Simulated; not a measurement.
## Na2CS3, one structure, two calculations

Cell: a Materials Project structure (computed, not necessarily an observed phase), atoms as given.

```cif
data_Na2CS3
_symmetry_space_group_name_H-M 'C2/c'
_symmetry_Int_Tables_number 15
_cell_length_a 10.1643
_cell_length_b 6.3951
_cell_length_c 8.6287
_cell_angle_alpha 90.000
_cell_angle_beta 107.219
_cell_angle_gamma 90.000
loop_
_atom_site_label
_atom_site_type_symbol
_atom_site_symmetry_multiplicity
_atom_site_Wyckoff_symbol
_atom_site_fract_x
_atom_site_fract_y
_atom_site_fract_z
Na Na 8 f 0.6321 0.2009 0.6089
C C 4 e 0.5000 0.5887 0.7500
S7 S 4 e 0.5000 0.8585 0.7500
S9 S 8 f 0.8694 0.9522 0.6146
```

One atom of each set is listed; the run and its k-mesh use a cell of 12 atoms with edges of 6.00, 6.00, 8.63 Å.

First run. All values are calculated (DFT, PBE, plane waves and PAW, scalar-relativistic, 420 eV cutoff, Γ-centred 5×5×4 k-points, Fermi–Dirac smearing 0.02 eV), not measured.

| site | V_zz (10²¹ V/m²) | η |
| --- | --- | --- |
| Na | 0.47 | 0.83 |
| C | 3.00 | 0.08 |
| S7 | 18.70 | 0.83 |
| S9 | 18.33 | 0.81 |

Second run. The same atoms and settings, except that the functional is r2SCAN and the cutoff is 500 eV.

Question: What does the second run give?

Answer: 

```tsv
site	V_zz	η	change of V_zz
Na	0.50	0.82	+0.03
C	3.38	0.08	+0.38
S7	19.00	0.82	+0.30
S9	18.78	0.80	+0.45
```

The largest change of V_zz is on S9, from 18.33 to 18.78. In per cent, |V_zz| changes by +13 on C, +2 on S (all sites that start above 0.5).

Of two timed runs behind this (inputs of 12 atoms), the shorter took 34 s of wall time and the longer 70 s, on one thread of Arm Neoverse V1. Launch command: `dft run input.yaml --threads 1 --pin off --max-ram 2560MiB --backend cpu --events-out ev --progress --plain --runs-dir out`. The hosts were shared, and the program was a development build.
